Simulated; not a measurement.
## What is wrong with this input? (Hf3N2)

Someone meant to compute Hf3N2 with r2SCAN, plane waves and PAW and wrote this input.

```yaml
crystal:
  lattice:
    - [1.594030058, 0.9203136831, 7.9652816906]
    - [-1.594030058, 0.9203136831, 7.9652816906]
    - [0.0, -1.8406273662, 7.9652816906]
  atoms:
    - { symbol: Hf, position: [0.999074, 0.999074, 0.999074] }
    - { symbol: Hf, position: [0.776915, 0.776915, 0.776915] }
    - { symbol: Hf, position: [0.222894, 0.222894, 0.222894] }
    - { symbol: "N", position: [0.387516, 0.387516, 0.387516] }
    - { symbol: "N", position: [0.502501, 0.502501, 0.502501] }
basis:
  ecutwfc: 500
kpoints:
  mp_grid: { grid: [12, 12, 12] }
hamiltonian:
  xc: r2scan
  hubbard: { sites: [{ species: Fe, l: d, u_eff: 4.0 }] }
scf:
  occupations: { method: gaussian, width: 0.1 }
output:
  forces: true
  stress: true
  eigenvalues: true
```

Command:

```bash
dft run input.yaml --threads 1 --pin off --max-ram 2560MiB --backend cpu --events-out ev --progress --plain --runs-dir out
```

From the log:

```text
Error: inconsistent input (hamiltonian.hubbard.sites[].species, crystal.atoms): hamiltonian.hubbard: Fe is not a species of this cell
```

Task: Why did this happen?

Result: The fault is a Hubbard U on a species that isn't in the cell. The entry names no atom of the cell. The cure is the entry removed.

Fix:

```diff
 hamiltonian:
-  hubbard: { sites: [{ species: Fe, l: d, u_eff: 4.0 }] }
```

Result of the mended run: a largest force of 0.099 eV/Å, no gap.

The mended run took 110 s on 1 thread of Intel(R) Xeon(R) 6975P-C (Granite Rapids), on a shared host, peak memory 0.98 GiB.